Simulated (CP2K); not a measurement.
The system is SiF4.

```
CELL_PARAMETERS angstrom
4.68520 0.00000 0.00000
-1.56173 4.41725 0.00000
0.00000 0.00000 7.65090
ATOMIC_POSITIONS crystal
Si 0.92409 0.00073 0.97638
Si 0.42409 0.50073 0.47638
F 0.19098 0.17182 0.17791
F 0.69098 0.67182 0.67791
F 0.67498 0.99982 0.00591
F 0.17498 0.49982 0.50591
F 0.69098 0.67182 0.33391
F 0.19098 0.17182 0.83391
F 0.01898 0.65582 0.00591
F 0.51898 0.15582 0.50591
```

The cell isn't the ideal one: atoms moved 0.5 Å in one direction.

Base run:

- Program: CP2K 2026.2
- Functional: PBE
- Potentials or basis: POTENTIAL_UZH Si GTH-PBE0-q4, F GTH-PBE0-q7; DZVP-MOLOPT-SR-GTH basis
- Density cutoff: 10885 eV
- k mesh: 5 × 5 × 3
- Occupations: fermi-dirac, width 0.05 eV
- Spin: no spin polarisation

Its results: band gap on the k mesh 4.84 eV; pressure 22.9 GPa; largest force 51.394 eV/Å.

**Question.** After a change of settings the same cell gave: band gap on the k mesh 4.81 eV; pressure 19.4 GPa; largest force 48.929 eV/Å. Which change was it?
A. potentials or basis from POTENTIAL_UZH Si GTH-PBE0-q4, F GTH-PBE0-q7; DZVP-MOLOPT-SR-GTH basis to GTH_POTENTIALS Si GTH-PADE-q4, F GTH-PADE-q7; DZVP-MOLOPT-SR-GTH basis; potentials from Si GTH-PBE0-q4 of POTENTIAL_UZH, F GTH-PBE0-q7 of POTENTIAL_UZH to Si GTH-PADE-q4 of GTH_POTENTIALS, F GTH-PADE-q7 of GTH_POTENTIALS
B. potentials or basis from POTENTIAL_UZH Si GTH-PBE0-q4, F GTH-PBE0-q7; DZVP-MOLOPT-SR-GTH basis to GTH_POTENTIALS Si GTH-PBE-q4, F GTH-PBE-q7; DZVP-MOLOPT-SR-GTH basis; potentials from Si GTH-PBE0-q4 of POTENTIAL_UZH, F GTH-PBE0-q7 of POTENTIAL_UZH to Si GTH-PBE-q4 of GTH_POTENTIALS, F GTH-PBE-q7 of GTH_POTENTIALS
C. potentials or basis from POTENTIAL_UZH Si GTH-PBE0-q4, F GTH-PBE0-q7; DZVP-MOLOPT-SR-GTH basis to GTH_POTENTIALS Si GTH-BLYP-q4, F GTH-BLYP-q7; DZVP-MOLOPT-SR-GTH basis; potentials from Si GTH-PBE0-q4 of POTENTIAL_UZH, F GTH-PBE0-q7 of POTENTIAL_UZH to Si GTH-BLYP-q4 of GTH_POTENTIALS, F GTH-BLYP-q7 of GTH_POTENTIALS
D. potentials or basis from POTENTIAL_UZH Si GTH-PBE0-q4, F GTH-PBE0-q7; DZVP-MOLOPT-SR-GTH basis to POTENTIAL_UZH Si GTH-SCAN-q4, F GTH-SCAN-q7; DZVP-MOLOPT-SR-GTH basis; potentials from Si GTH-PBE0-q4 of POTENTIAL_UZH, F GTH-PBE0-q7 of POTENTIAL_UZH to Si GTH-SCAN-q4 of POTENTIAL_UZH, F GTH-SCAN-q7 of POTENTIAL_UZH

**Answer.** A.

Caveats: an odd mesh through Γ misses points on the zone boundary, where band edges often lie; the basis of atomic orbitals isn't converged, which shifts pressures, moduli and gaps; forces of over 1 eV/Å show positions far from the minimum, so gaps and moduli don't describe the material at rest (some runs); the potentials were made for another functional, which shifts forces and pressure (some runs).

Run times: 5 timed runs behind this (inputs of 10 atoms) took 2.5 to 3.9 min of wall time each (median 2.8 min), on 2 threads of Intel Xeon at 2.5 GHz (Skylake/Cascade Lake). Launch command: `OMP_NUM_THREADS=2 cp2k.psmp -i sif4_charges.inp -o sif4_charges.out`. The hosts were shared, so the times are rough.
